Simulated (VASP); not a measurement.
Something may be wrong with this VASP 6.6.1 calculation of ZnNi.

The input INCAR:

```
ALGO     = Normal         # electronic algorithm
EDIFF    = 1E-6           # SCF threshold, eV
ENCUT    = 520            # plane-wave cutoff, eV
GGA      = RE             # functional
ISIF     = 2              # what is computed and relaxed
ISMEAR   = -5             # smearing method
ISPIN    = 2              # spin polarisation
IVDW     = 13             # dispersion correction
LASPH    = True           # aspherical terms in the spheres
LCHARG   = True           # write CHGCAR
LDAU     = True           # DFT+U
LDAUJ    = 0 0          
LDAUL    = -1 2           # shell
LDAUPRINT= 1            
LDAUTYPE = 2            
LDAUU    = 0 7            # U, eV
LELF     = True           # ELF
LMAXMIX  = 4              # l up to which the mixer works
LORBIT   = 11             # projections on sites
LREAL    = False          # projectors in reciprocal space
LWAVE    = False          # write WAVECAR
MAGMOM   = 0 0            # initial moments
NELECT   = 26.0         
NELM     = 74             # most SCF steps
PREC     = Accurate       # precision mode
SIGMA    = 0.05           # smearing width, eV
```

File ZnNi.cif:

```cif
data_ZnNi
_cell_length_a 3.13287120
_cell_length_b 3.13287120
_cell_length_c 3.13287120
_cell_angle_alpha 90.00000000
_cell_angle_beta 90.00000000
_cell_angle_gamma 90.00000000
_space_group_name_H-M_alt 'Pm-3m'
_space_group_name_Hall '-P 4 2 3'
_space_group_IT_number 221
loop_
_space_group_symop_operation_xyz
'x,y,z'
'-x,-y,-z'
'-y,x,z'
'y,-x,-z'
'-x,-y,z'
'x,y,-z'
'y,-x,z'
'-y,x,-z'
'x,-y,-z'
'-x,y,z'
'-y,-x,-z'
'y,x,z'
'-x,y,-z'
'x,-y,z'
'y,x,-z'
'-y,-x,z'
'z,x,y'
'-z,-x,-y'
'z,-y,x'
'-z,y,-x'
'z,-x,-y'
'-z,x,y'
'z,y,-x'
'-z,-y,x'
'-z,x,-y'
'z,-x,y'
'-z,-y,-x'
'z,y,x'
'-z,-x,y'
'z,x,-y'
'-z,y,x'
'z,-y,-x'
'y,z,x'
'-y,-z,-x'
'x,z,-y'
'-x,-z,y'
'-y,z,-x'
'y,-z,x'
'-x,z,y'
'x,-z,-y'
'-y,-z,x'
'y,z,-x'
'-x,-z,-y'
'x,z,y'
'y,-z,-x'
'-y,z,x'
'x,-z,y'
'-x,z,-y'
loop_
_atom_site_label
_atom_site_type_symbol
_atom_site_symmetry_multiplicity
_atom_site_Wyckoff_symbol
_atom_site_fract_x
_atom_site_fract_y
_atom_site_fract_z
_atom_site_occupancy
Zn1 Zn 1 b 0.5000000000 0.5000000000 0.5000000000 1
Ni1 Ni 1 a 0.0000000000 0.0000000000 0.0000000000 1
```

The input KPOINTS:

```
k-points
0
Gamma
  9 9 9
```

The input POSCAR:

```
Zn Ni
 1.0000000000000000
     3.1328711999999999    0.0000000000000000    0.0000000000000000
     0.0000000000000000    3.1328711999999999    0.0000000000000000
     0.0000000000000000    0.0000000000000000    3.1328711999999999
 Zn  Ni 
   1   1
Cartesian
  1.5664355999999999  1.5664355999999999  1.5664355999999999
  0.0000000000000000  0.0000000000000000  0.0000000000000000
```

Potentials or basis: VASP PAW PBE potentials, release 54 (Zn, Ni).

Launch:

```sh
$ ase convert -i cif -o vasp ZnNi.cif POSCAR
$ cat potpaw_PBE.54/Zn/POTCAR potpaw_PBE.54/Ni/POTCAR > POTCAR
$ mpirun -np 1 vasp_std > vasp.out
```

OUTCAR:

```text
EDIFF = 1E-6
   ENCUT = 520
   GGA = RE
   ISIF = 2
   ISMEAR = -5
   ISPIN = 2
   IVDW = 13
   LASPH = True
   LORBIT = 11
   LREAL = False
   NELECT = 26.0
   NELM = 74
   PREC = Accurate

 ion  position               nearest neighbor table
   1  0.500  0.500  0.500-   2 2.71   2 2.71   2 2.71   2 2.71   2 2.71   2 2.71   2 2.71   2 2.71

   2  0.000  0.000  0.000-   1 2.71   1 2.71   1 2.71   1 2.71   1 2.71   1 2.71   1 2.71   1 2.71

  LATTYP: Found a simple cubic cell.
 ALAT       =     3.1328712000

[... 282 lines left out ...]
 -----------------------------------------------------------------------------
  energy-cutoff  :      520.00
  volume of cell :       30.75
      direct lattice vectors                 reciprocal lattice vectors
     3.132871200  0.000000000  0.000000000     0.319196014  0.000000000  0.000000000
     0.000000000  3.132871200  0.000000000     0.000000000  0.319196014  0.000000000
     0.000000000  0.000000000  3.132871200     0.000000000  0.000000000  0.319196014

 POSITION                                       TOTAL-FORCE (eV/Angst)
 -----------------------------------------------------------------------------------
      1.56644      1.56644      1.56644         0.000000      0.000000      0.000000
      0.00000      0.00000      0.00000         0.000000      0.000000      0.000000
 -----------------------------------------------------------------------------------
    total drift:                                0.000000      0.000000     -0.000000

  FREE ENERGIE OF THE ION-ELECTRON SYSTEM (eV)
  ---------------------------------------------------
  free  energy   TOTEN  =        21.1169785375 eV

  energy  without entropy=       21.1169785375  energy(sigma->0) =       21.11697854

 total charge

# of ion       s       p       d       tot
------------------------------------------
    1        0.952   0.879   9.883  11.713
    2        0.598   0.583   9.517  10.698
--------------------------------------------------
tot          1.550   1.462  19.400  22.411

 magnetization (x)

# of ion       s       p       d       tot
------------------------------------------
    1       -0.000   0.000   0.000   0.000
    2        0.000   0.000  -0.000  -0.000
--------------------------------------------------
tot         -0.000   0.000  -0.000  -0.000
```

On the terminal:

```text
POSCAR found type information on POSCAR ZnNi
[... 34 lines left out ...]
 -----------------------------------------------------------------------------
```

**Question.** What happened, and what is wrong with the input?

**Answer.** Self-consistency was reached. The input holds a flaw that was put in on purpose: wrong number of electrons (NELECT = 26). The program doesn't stop on it, so the numbers can't be trusted though the run ends normally.

The VASP run behind this (2 atoms in its input) took 51 s of wall time on one MPI rank of AMD EPYC 7R43 (Zen 3). The host was shared with other jobs.
